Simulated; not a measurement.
**Calculated gradients around a point defect for AlAs with Hf replacing Al**

Defect: Hf replacing Al, cell charge +1, 54 atoms; a supercell of AlAs (zinc blende type, F-43m) built from a structure deposited in the COD, with the ions relaxed around the defect (PBE).

Space group F-43m (No. 216); a = 16.9824 Å.

| site | Wyckoff | site symmetry | x | y | z |
| --- | --- | --- | --- | --- | --- |
| Hf | 4a | -43m | 0.0000 | 0.0000 | 0.0000 |
| Al2 | 48h | ..m | 0.1685 | 0.0016 | 0.1685 |
| Al5 | 16e | .3m | 0.3338 | 0.8338 | 0.1662 |
| Al9 | 16e | .3m | 0.6668 | 0.6668 | 0.3332 |
| Al15 | 24f | 2.mm | 0.5000 | 0.6662 | 0.5000 |
| As28 | 16e | .3m | 0.0872 | 0.9128 | 0.0872 |
| As29 | 24g | 2.mm | 0.2500 | 0.9160 | 0.2500 |
| As33 | 48h | ..m | 0.5832 | 0.7495 | 0.4168 |
| As41 | 16e | .3m | 0.4168 | 0.5832 | 0.4168 |
| As54 | 4c | -43m | 0.7500 | 0.2500 | 0.7500 |

One atom of each set is listed; the run and its k-mesh use a cell of 54 atoms with edges of 12.01, 12.01, 12.01 Å.

Level of theory: DFT, PBE, plane waves and PAW, scalar-relativistic, 420 eV cutoff, Γ-centred 2×2×2 k-points, Fermi–Dirac smearing 0.01 eV, cell charge +1.

Conventions: |V_zz| ≥ |V_yy| ≥ |V_xx|, η = (V_xx − V_yy)/V_zz, C_Q = eQV_zz/h.

Moments used: Q(177Hf) = 3365 mb; Q(75As) = 311.0 mb; Q(27Al) = 146.6 mb.

Problem. List the sites by distance from the defect with their parameters.

Solution. The run is not spin-polarised.

| site | atoms alike | distance (Å) | to the next image (Å) | V_zz (10²¹ V/m²) | η | C_Q (MHz) |
| --- | --- | --- | --- | --- | --- | --- |
| Hf | 1 | 0.00 | 12.01 | 0.00 | – | 0 |
| As28 | 4 | 2.57 | 10.02 | -8.40 | 0.00 | -63.1 |
| Al2 | 12 | 4.05 | 7.96 | 0.96 | 0.14 | 3.39 |
| As33 | 12 | 4.70 | 8.37 | 0.55 | 0.58 | 4.12 |
| Al15 | 6 | 5.67 | 8.95 | -0.12 | 0.79 | -0.409 |
| As29 | 6 | 6.17 | 6.17 | -0.61 | 0.82 | -4.61 |
| Al9 | 4 | 6.93 | 6.93 | -0.090 | 0.00 | -0.319 |
| Al5 | 4 | 6.93 | 6.93 | -0.19 | 0.00 | -0.676 |
| As54 | 1 | 7.35 | 7.35 | 0.00 | – | 0 |
| As41 | 4 | 7.35 | 7.35 | 0.033 | 0.00 | 0.248 |

In the pure host every site is cubic and has no gradient, so all of these come from the defect and its images; values under about 0.05 can also be noise of the relaxation.

The impurity has 4 As at 2.57 Å.

The defect repeats with the cell of 54 atoms, so it feels its images. As29, Al9, Al5, As54 and As41 lie about as near to a second image as to the first, so V_zz and η there (zeros too) aren't those beside a lone defect. The relaxation keeps the site symmetry -43m of the start, so the impurity can't leave its site; a start off the site could end lower. A uniform background compensates the cell's charge. Without spin–orbit coupling the gradients at and beside Hf can be off by some per cent, at some sites by more.

Run time: the run behind this (54 atoms in its input) took 1.7 min of wall time on 4 threads of Arm Neoverse V2, with a peak memory of 5.6 GiB. The command was `dft run input.yaml --threads 4 --pin off --max-ram 8192MiB --backend cpu --events-out ev --progress --plain --runs-dir out`. The machine was shared, so the time is rough. The program was a development build.
